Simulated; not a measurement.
# Ti2C (R-3m): reference runs

Reference runs on Ti2C: the cell as given and a disturbed copy.

Program: an electronic-structure code. These are calculated values, not measurements. Logs are shortened: lines on timing, memory, paths and dates and some standing lists are left out, and cuts for length are marked.

**1. Starting point**

The structure is trigonal, space group R-3m (No. 166). Conventional cell: a = 3.081 Å, b = 3.081 Å, c = 14.441 Å, α = 90.00°, β = 90.00°, γ = 120.00°. Ti (site symmetry 3m) is surrounded by 3 C at 2.11 Å. C (site symmetry -3m) is surrounded by 6 Ti at 2.11 Å.

The cell comes from a database or a generator and needn't be the stable form of this composition.

**2. Single point, PBE**

Contents of input.yaml:

```yaml
crystal:
  lattice:
    - [1.540698181, 0.8895225095, 4.8137698526]
    - [-1.540698181, 0.8895225095, 4.8137698526]
    - [0.0, -1.7790450191, 4.8137698526]
  atoms:
    - { symbol: Ti, position: [0.75450217, 0.75450217, 0.75450217] }
    - { symbol: Ti, position: [0.24549783, 0.24549783, 0.24549783] }
    - { symbol: C, position: [0.5, 0.5, 0.5] }
hamiltonian:
  xc: pbe
  pseudopotentials: { kind: paw }
kpoints:
  mp_grid: { grid: [10, 10, 10] }
scf:
  occupations: { method: fermi_dirac, width: 0.05 }
output:
  forces: true
  stress: true
  eigenvalues: true
```

Potentials or basis: built-in PAW.

Launch:

```bash
dft run input.yaml --threads 2 --pin off --max-ram 5120MiB --backend cpu --events-out ev --progress --plain --runs-dir out
```

The program printed:

```text
Warning: RAYON_NUM_THREADS=2 ignored (pool sized by the plan → 2); use --threads N
basis.fft_grid_basis auto: the FFT boxes are laid along the combinations [[1, 0, -1], [0, 1, -1], [0, 0, 1]] of the cell's own vectors, 3.081, 3.081 and 5.132 Å long. The dense box has 24×24×36 points. Along the cell's own vectors, as sized, it would have 36×36×36, 2.25 times as many. Of the 12 symmetry operations that the crystal satisfies within crystal.symmetry.tolerance (time reversal apart; of a slab, those that keep its plane) the dense box along the cell's own vectors carries 12, and the one as laid loses 8 of those. basis.fft_grid_basis: typed keeps the cell's own vectors: state it where this run's energies or levels are differenced outside the engine with another run's, or held beside a run that keeps those vectors.
Engine: dft, aarch64-unknown-linux-gnu
Pseudopotentials: kind: paw
Pseudopotential: Ti, paw, valence charge 12, recommended cutoff 420 eV (normal), Ti.paw
Pseudopotential: C, paw, valence charge 4, recommended cutoff 420 eV (normal), C.paw
Functional definition: PBE
  parameter kappa = 0.804
  parameter beta = 0.06672455060314922
  exchange = pbe_x(kappa = kappa, mu = beta*pi^2/3)
  correlation = pbe_c(beta = beta)
Crystal: 3 atoms, lattice volume = 39.583 Å³
Basis set: ecut = 420 eV, 785 PW (Γ), FFT grids on a1−a3, a2−a3, a3, exchange–correlation on 48×48×72 points (8 copies of the dense FFT grid, shifted against one another)
Bands: 18, of which v1, the nominal top of the filled ones, is band 14 counted from 1 (13 counted from 0)
Symmetry: 12 space group operations
Space group: R-3m (ITA 166), of the structure as read, at distance tolerance 3.4e-5 Å
k-points: 116 of 1000
Non-local potential: Ti, projectors of the file, l = 0: 3, l = 1: 2, l = 2: 3, l = 3: 1
Non-local potential: C, projectors of the file, l = 0: 2, l = 1: 2, l = 2: 1
PAW form: soft (Blöchl's): semilocal exchange-correlation on the pseudo side does not see the compensation charge
PAW one-centre angular grid: Ti, 590 points (default); XC on 64 Gauss nodes
PAW one-centre angular grid: C, 110 points (default); XC on 64 Gauss nodes
Initial density: superposition of atomic densities (neutral atoms: chi_scale 0, normalization atom), corrected by the library's trained network
Initial wavefunctions: pseudopotential atomic-orbital guess
Functional: x = pbe(κ = 0.804, μ = 0.2195149727645171), c = pbe(β = 0.06672455060314922)
SCF iter   1: F=—  HF=-5252.245284 eV  |F-HF|=—  |Δ(HF+E_count)|=         —  Δρ=7.45e-3  dr2=2.95e-2  ethr=1.77e-3  ⟨swp⟩=4.2  Hψ=8076  notcnv=0
preconditioner: auto → Kerker (q_TF=auto, 2.575 Å⁻¹)  [metal: Δε(μ)=0.036 eV  Ē_g=5.396 eV  σ=0.050 eV  W_gap=0.18  n_scr=14 (ndim 8)  ℏωp=20.4 eV  f_vac=0.000  D(μ)=2.02/eV (n_scr^D=22)]
SCF iter   2: F=—  HF=-5252.240047 eV  |F-HF|=—  |Δ(HF+E_count)|=   5.24e-3  Δρ=3.92e-3  dr2=1.06e-2  ethr=1.05e-4  ⟨swp⟩=1.0  Hψ=3016  notcnv=0
SCF iter   3: F=—  HF=-5252.237862 eV  |F-HF|=—  |Δ(HF+E_count)|=   2.19e-3  Δρ=8.44e-4  dr2=6.52e-4  ethr=3.77e-5  ⟨swp⟩=2.1  Hψ=2528  notcnv=0
SCF iter   4: F=—  HF=-5252.237736 eV  |F-HF|=—  |Δ(HF+E_count)|=   1.25e-4  Δρ=2.70e-4  dr2=3.73e-5  ethr=2.33e-6  ⟨swp⟩=2.0  Hψ=2653  notcnv=0
SCF iter   5: F=—  HF=-5252.237737 eV  |F-HF|=—  |Δ(HF+E_count)|=   4.88e-7  Δρ=7.86e-5  dr2=3.07e-6  ethr=1.33e-7  ⟨swp⟩=2.7  Hψ=3462  notcnv=0
SCF iter   6: F=—  HF=-5252.237736 eV  |F-HF|=—  |Δ(HF+E_count)|=   2.42e-7  Δρ=2.09e-5  dr2=1.66e-7  ethr=1.09e-8  ⟨swp⟩=2.0  Hψ=2702  notcnv=0
SCF iter   7: F=-5252.237736 eV  HF=-5252.237736 eV  |F-HF|=4.54e-9  |Δ(HF+E_count)|=   1.78e-8  Δρ=6.40e-6  dr2=1.48e-8  ethr=3.57e-10  ⟨swp⟩=4.1  Hψ=6362  notcnv=0
SCF 1 converged in 7 iterations: F = -5252.237736 eV  dr2 = 1.48e-8
SCF converged after 7 iterations
Free energy (F): -5252.237736 eV
Harris-Foulkes:  -5252.237736 eV  (|F-HF|=4.54e-9)
Internal energy: -5252.220293 eV  (E = F + TS)
E sigma→0 (E₀):  -5252.229015 eV
Entropy (-TS):   -0.017443 eV (-5.814 meV/atom)
Fermi energy:    13.302541 eV
--- Per-component energies (eV) ---
  E_band       = -294.593525
  E_kinetic    = 635.007882
  E_local      = -1768.198962  (includes V_loc(G=0)·N_el)
  E_nonlocal   = 40.023345
  E_hartree    = 725.341838
  E_xc         = -244.855197
  E_vxc        = -305.992217  (∫ρ·V_xc dr)
  E_paw        = -2192.898883  (= ΣΔE_a)
  E_vpaw       = -346.115705  (= ΣTr[D̂ρ^β])
  E_aug_tail   = 0.000273  (compensation charges beyond the density's cutoff)
  E_ewald      = -2446.640590
  E_smearing   = -0.017443  (= −TS)
  E_closure    = -0.000000  (closes the sum)
  Σ components = -5252.237736   (vs F -5252.237736, Δ=0.00e0)
--- Forces (eV/Å), atoms counted from 1 ---
  atom   1  Ti    -0.00000000     0.00000000    -0.01390942
  atom   2  Ti     0.00000000    -0.00000000     0.01390942
  atom   3  C      0.00000000     0.00000000     0.00000000
  max |Σ_I F_I| component: 1.85e-17 eV/Å
--- Stress (GPa, compression-positive) ---
        0.487499       0.000000       0.000000
        0.000000       0.487499      -0.000000
        0.000000      -0.000000       0.832451
  P = ⅓ Tr σ = 0.6025 GPa (6.025 kbar)
--- Band table (eV; the first three rows and the last of 116) ---
  k-point 0: bands = ["-43.4280", "-43.3272", "-20.0115", "-19.4957", "-19.4957", "-19.4491", "-19.4196", "-19.4196", "1.9068", "8.4499", "10.7381", "10.7381", "11.2403", "13.7825", "13.7825", "14.3015", "15.2223", "15.2223"]
  k-point 1: bands = ["-43.4215", "-43.3255", "-19.9945", "-19.5295", "-19.5033", "-19.4557", "-19.4519", "-19.4269", "2.0447", "8.6304", "10.2036", "10.7722", "11.6375", "13.6149", "13.8878", "14.3676", "14.8665", "15.2516"]
  k-point 2: bands = ["-43.4036", "-43.3216", "-19.9476", "-19.6139", "-19.5364", "-19.5231", "-19.4779", "-19.4459", "2.4072", "9.1144", "9.5687", "10.8356", "11.8388", "13.1810", "14.1820", "14.1974", "14.6462", "15.4211"]
  k-point 115: bands = ["-43.4003", "-43.3553", "-19.8369", "-19.6333", "-19.4721", "-19.4721", "-19.4435", "-19.4435", "2.1661", "7.6432", "10.8886", "10.8886", "12.4041", "13.4440", "14.1535", "14.1535", "15.0499", "15.0499"]
```

Run time: 1.9 s. Hardware: 2 threads of Arm Neoverse V2, shared host; peak memory 0.36 GiB.

Results:

```
Free energy            : -5252.2377 eV
Pressure               : 0.6 GPa
Largest force          : 0.014 eV/Å
Band gap on the k mesh : none (metal or under the smearing width)
```

Forces on the atoms (eV/Å):
```
Ti   0.000  0.000 -0.014
Ti   0.000  0.000  0.014
C    0.000  0.000  0.000
```

Stress tensor (GPa, compression positive):
```
0.49 0.00 0.00
0.00 0.49 0.00
0.00 0.00 0.83
```

**3. Single point, PBE (atoms moved at random, drawn with an rms of 0.05 Å)**

Changes to input.yaml since step 2:

```diff
@@ -6,5 +6,5 @@
   atoms:
-    - { symbol: Ti, position: [0.75450217, 0.75450217, 0.75450217] }
-    - { symbol: Ti, position: [0.24549783, 0.24549783, 0.24549783] }
-    - { symbol: C, position: [0.5, 0.5, 0.5] }
+    - { symbol: Ti, position: [0.750554, 0.746408, 0.767675] }
+    - { symbol: Ti, position: [0.261017, 0.249111, 0.228005] }
+    - { symbol: C, position: [0.50743, 0.502988, 0.495778] }
 hamiltonian:
```

Potentials or basis: built-in PAW.

Launch:

```bash
dft run input.yaml --threads 2 --pin off --max-ram 5120MiB --backend cpu --events-out ev --progress --plain --runs-dir out
```

The program printed:

```text
Warning: RAYON_NUM_THREADS=2 ignored (pool sized by the plan → 2); use --threads N
basis.fft_grid_basis auto: the FFT boxes are laid along the combinations [[1, 0, -1], [0, 1, -1], [0, 0, 1]] of the cell's own vectors, 3.081, 3.081 and 5.132 Å long. The dense box has 24×24×36 points. Along the cell's own vectors, as sized, it would have 36×36×36, 2.25 times as many. basis.fft_grid_basis: typed keeps the cell's own vectors: state it where this run's energies or levels are differenced outside the engine with another run's, or held beside a run that keeps those vectors.
[... 9 set-up lines as earlier in the session ...]
Crystal: 3 atoms, lattice volume = 39.583 Å³
Basis set: ecut = 420 eV, 785 PW (Γ), FFT grids on a1−a3, a2−a3, a3, exchange–correlation on 48×48×72 points (8 copies of the dense FFT grid, shifted against one another)
Bands: 18, of which v1, the nominal top of the filled ones, is band 14 counted from 1 (13 counted from 0)
Symmetry: 1 space group operations
Space group: P1 (ITA 1), of the structure as read, at distance tolerance 3.4e-5 Å
k-points: 504 of 1000 (time reversal used)
[... 8 set-up lines as earlier in the session ...]
SCF iter   1: F=—  HF=-5252.219915 eV  |F-HF|=—  |Δ(HF+E_count)|=         —  Δρ=7.36e-3  dr2=2.86e-2  ethr=1.77e-3  ⟨swp⟩=4.2  Hψ=35063  notcnv=0
preconditioner: auto → Kerker (q_TF=auto, 2.575 Å⁻¹)  [metal: Δε(μ)=0.006 eV  Ē_g=5.390 eV  σ=0.050 eV  W_gap=0.03  n_scr=14 (ndim 8)  ℏωp=20.4 eV  f_vac=0.000  D(μ)=2.03/eV (n_scr^D=22)]
SCF iter   2: F=—  HF=-5252.214857 eV  |F-HF|=—  |Δ(HF+E_count)|=   5.06e-3  Δρ=3.88e-3  dr2=1.02e-2  ethr=1.02e-4  ⟨swp⟩=1.0  Hψ=13104  notcnv=0
SCF iter   3: F=—  HF=-5252.212773 eV  |F-HF|=—  |Δ(HF+E_count)|=   2.08e-3  Δρ=8.32e-4  dr2=6.31e-4  ethr=3.65e-5  ⟨swp⟩=2.1  Hψ=10883  notcnv=0
SCF iter   4: F=—  HF=-5252.212653 eV  |F-HF|=—  |Δ(HF+E_count)|=   1.20e-4  Δρ=2.65e-4  dr2=3.61e-5  ethr=2.25e-6  ⟨swp⟩=2.0  Hψ=11576  notcnv=0
SCF iter   5: F=—  HF=-5252.212657 eV  |F-HF|=—  |Δ(HF+E_count)|=   4.43e-6  Δρ=7.78e-5  dr2=3.02e-6  ethr=1.29e-7  ⟨swp⟩=2.6  Hψ=14598  notcnv=0
SCF iter   6: F=—  HF=-5252.212657 eV  |F-HF|=—  |Δ(HF+E_count)|=   2.47e-7  Δρ=2.10e-5  dr2=1.68e-7  ethr=1.08e-8  ⟨swp⟩=2.0  Hψ=11883  notcnv=0
SCF iter   7: F=-5252.212657 eV  HF=-5252.212657 eV  |F-HF|=4.22e-9  |Δ(HF+E_count)|=   1.85e-8  Δρ=6.37e-6  dr2=1.46e-8  ethr=3.57e-10  ⟨swp⟩=4.1  Hψ=27934  notcnv=0
SCF 1 converged in 7 iterations: F = -5252.212657 eV  dr2 = 1.46e-8
SCF converged after 7 iterations
Free energy (F): -5252.212657 eV
Harris-Foulkes:  -5252.212657 eV  (|F-HF|=4.22e-9)
Internal energy: -5252.195380 eV  (E = F + TS)
E sigma→0 (E₀):  -5252.204018 eV
Entropy (-TS):   -0.017277 eV (-5.759 meV/atom)
Fermi energy:    13.297091 eV
--- Per-component energies (eV) ---
  E_band       = -294.559970
  E_kinetic    = 635.047612
  E_local      = -1767.572963  (includes V_loc(G=0)·N_el)
  E_nonlocal   = 40.048347
  E_hartree    = 725.024230
  E_xc         = -244.856191
  E_vxc        = -305.992851  (∫ρ·V_xc dr)
  E_paw        = -2192.912998  (= ΣΔE_a)
  E_vpaw       = -346.137043  (= ΣTr[D̂ρ^β])
  E_aug_tail   = 0.000268  (compensation charges beyond the density's cutoff)
  E_ewald      = -2446.973684
  E_smearing   = -0.017277  (= −TS)
  E_closure    = -0.000000  (closes the sum)
  Σ components = -5252.212657   (vs F -5252.212657, Δ=0.00e0)
--- Forces (eV/Å), atoms counted from 1 ---
  atom   1  Ti     0.02770210     0.57526452     0.10372846
  atom   2  Ti    -0.11409629    -0.44078442     0.15082058
  atom   3  C      0.08639370    -0.13447914    -0.25455144
  max |Σ_I F_I| component: 2.40e-6 eV/Å
--- Stress (GPa, compression-positive) ---
       -0.778793      -0.190466      -0.532018
       -0.190466       1.943189      -3.624239
       -0.532018      -3.624238       1.090375
  P = ⅓ Tr σ = 0.7516 GPa (7.516 kbar)
--- Band table (eV; the first three rows and the last of 504) ---
  k-point 0: bands = ["-43.4299", "-43.3238", "-20.0115", "-19.5110", "-19.4839", "-19.4493", "-19.4230", "-19.4100", "1.9096", "8.4541", "10.7005", "10.7891", "11.2393", "13.7887", "13.7914", "14.2914", "15.1876", "15.2387"]
  k-point 1: bands = ["-43.4235", "-43.3218", "-19.9947", "-19.5201", "-19.5160", "-19.4595", "-19.4389", "-19.4305", "2.0480", "8.6385", "10.1630", "10.8265", "11.6525", "13.6219", "13.8966", "14.3589", "14.8544", "15.2221"]
  k-point 2: bands = ["-43.4065", "-43.3170", "-19.9480", "-19.6036", "-19.5375", "-19.5315", "-19.4730", "-19.4503", "2.4111", "9.1354", "9.5310", "10.8989", "11.8803", "13.1814", "14.1601", "14.1925", "14.6196", "15.4011"]
  k-point 503: bands = ["-43.4044", "-43.3496", "-19.8358", "-19.6331", "-19.4929", "-19.4614", "-19.4415", "-19.4342", "2.1695", "7.6445", "10.8410", "10.9421", "12.4077", "13.4156", "14.1207", "14.2042", "14.9166", "15.1901"]
```

It took 13 s on 2 threads of Arm Neoverse V2, shared host; peak memory 0.63 GiB.

What came out:

| Quantity | Value |
| --- | --- |
| Free energy | -5252.2127 eV |
| Pressure | 0.8 GPa |
| Largest force | 0.585 eV/Å |
| Band gap on the k mesh | none (metal or under the smearing width) |

Forces on the atoms (eV/Å):
```
Ti   0.028  0.575  0.104
Ti  -0.114 -0.441  0.151
C    0.086 -0.134 -0.255
```
